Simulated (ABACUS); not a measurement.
Here is an ABACUS 3.10.1 calculation.

INPUT

```
INPUT_PARAMETERS
suffix              SnP
calculation         scf
basis_type          pw
pseudo_dir          ./
symmetry            1
dft_functional      pbe
ecutwfc             73
pseudo_rcut         10
nspin               1
nbands              14
ks_solver           dav
smearing_method     fd
smearing_sigma      0.00367493
scf_thr             1e-08
scf_nmax            100
mixing_type         broyden
mixing_beta         0.7
cal_force           1
cal_stress          1
out_chg             1
out_pot             2
out_elf             1
```

The input STRU:

```
ATOMIC_SPECIES
Sn 118.7100 Sn.upf
P 30.9738 P.upf

LATTICE_CONSTANT
1.8897261246

LATTICE_VECTORS
-1.9203422812 1.9203422812 3.0350411077
1.9203422812 -1.9203422812 3.0350411077
1.9203422812 1.9203422812 -3.0350411077

ATOMIC_POSITIONS
Direct

Sn
0.0
1
-0.0114750000 0.0125820000 0.0012850000 1 1 1

P
0.0
1
0.5775240000 0.5668630000 -0.0098860000 1 1 1
```

The input KPT:

```
K_POINTS
0
Gamma
10 10 10 0 0 0
```

Potentials or basis: PseudoDojo NC SR 0.4.1 PBE standard, plane waves.

The run is started by

```bash
$ OMP_NUM_THREADS=1 mpirun -np 4 abacus > log
```

Q: Estimate the pressure.

A: 2.3 GPa.

Q: Estimate the largest force.

A: 0.518 eV/Å.

Forces in eV/Å, atoms in the order of the input:
```
Sn  -0.317  0.170  0.373
P    0.317 -0.170 -0.373
```

The PBE single point behind this (2 atoms in its input) took 5.3 min of wall time on 4 MPI ranks of Intel Xeon Platinum 8259CL (Skylake/Cascade Lake). The host was shared with other jobs, which can slow a run.
